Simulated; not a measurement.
**Forms of CuI: one energy to predict**

These are results of an electronic-structure code, DFT PBE, scalar-relativistic, plane waves, PAW, not measurements. All cells share a 420 eV cutoff and Γ-centred k meshes spaced at most about 0.3 Å⁻¹ (about 0.25 or finer for metals, 2π included). No spin polarisation.

These are static total energies at zero pressure. Rows are sorted by volume; energies count from the lowest form computed. Coordination counts I atoms around Cu (those within 1.25 times the shortest such distance or 1.15 times the sum of covalent radii). The table shows 5 of 7 forms computed.

| row | form | source | atoms | coordination | V (Å³/atom) | gap on mesh (eV) | ΔE (meV/atom) |
| --- | --- | --- | --- | --- | --- | --- | --- |
| 1 | rock salt type, Fm-3m | invented, matches a Materials Project cell | 2 | Cu 6 | 23.6 | 0 | 243 |
| 2 | caesium chloride type, Pm-3m | invented | 2 | Cu 8 | 24.4 | 0 | 722 |
| 3 | Pm-3m | invented | 6 | Cu 4 | 28.0 | 0 | 406 |
| 4 | R-3m | COD | 4 | Cu 4 | 29.4 | 0 | ? |
| 5 | P-3m1 | Materials Project | 4 | Cu 4 | 30.2 | 1.68 | 0 |

The cell of row 4:

```
CELL_PARAMETERS angstrom
2.22778 1.28621 6.84680
-2.22778 1.28621 6.84680
0.00000 -2.57242 6.84680
ATOMIC_POSITIONS crystal
Cu 0.12328 0.12328 0.12328
Cu 0.87672 0.87672 0.87672
I 0.00000 0.00000 0.00000
I 0.50000 0.50000 0.50000
```

Problem. Estimate the missing energy, and say where the row ranks.

Solution. 256 meV/atom, which puts it above row 1 and below row 3. Counting I atoms around Cu, row 4 and the lowest form (row 5) both have Cu 4.

The Crystallography Open Database (COD) lists a cell that the form in F-43m (No. 216) matches; that form lies 8 meV/atom higher at this level, which the functional's error, temperature or pressure may reverse in nature.

For metals, differences of a few meV/atom aren't resolved. No dispersion correction is applied, so the spacing and binding between layers, chains or molecules are poorly described (P-3m1), and this can change margins and order among such cells. These runs have no spin–orbit coupling, which can matter for I. Kohn–Sham gaps at this level usually fall short of measured ones. The missing spin–orbit coupling can work the other way here. The zero gap of Fm-3m, R-3m, Pm-3m at 28.0 Å³/atom, Pm-3m at 24.4 Å³/atom may come from the functional, which often closes small gaps. No Hubbard U is applied to the 3d shell of Cu. Cells relaxed within their symmetry can be saddle points. Some structure types and database cells were kept out of the candidates from the start, so a known form may be missing.
